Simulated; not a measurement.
EuCd:

```
Eu Cd
1.0
     3.91685    0.00000    0.00000
     0.00000    3.91685    0.00000
     0.00000    0.00000    3.91685
Eu Cd
1 1
Cartesian
  1.9584 1.9584 1.9584
  0.0000 0.0000 0.0000
```

The cell comes from a database or a generator and needn't be the stable form of this composition.

Base run:

- Program: an electronic-structure code
- Functional: PBE
- Potentials or basis: built-in PAW
- Cutoff: 420 eV (not typed: the program's choice for these potentials)
- k mesh: 6 × 6 × 6
- Occupations: fermi-dirac, width 0.05 eV
- Spin: collinear spin, ferromagnetic start
- Starting moments: [10.5, 0.0] μB
- Fixed moment: 10.5 μB

Its results: pressure 4.8 GPa; site moments Eu +7.65; Cd +1.03 μB.

**Question.** The run is repeated on the same cell with these changes: fixed moment from 10.5 μB to 8.8 μB; moments at the start from [10.5, 0.0] to [8.8, 0.0]. What comes out?

**Answer.** Pressure 1.5 GPa; site moments Eu +7.31; Cd +0.39 μB.

Caveats: the total moment is fixed, so each spin has its own Fermi level; the thresholds are loose for stress.

Of two timed runs behind this (PBE single point; inputs of 2 atoms), the shorter took 3.1 s of wall time and the longer 4.2 s, on 2 threads of Arm Neoverse V2. The hosts were shared with other jobs. The program was a development build.
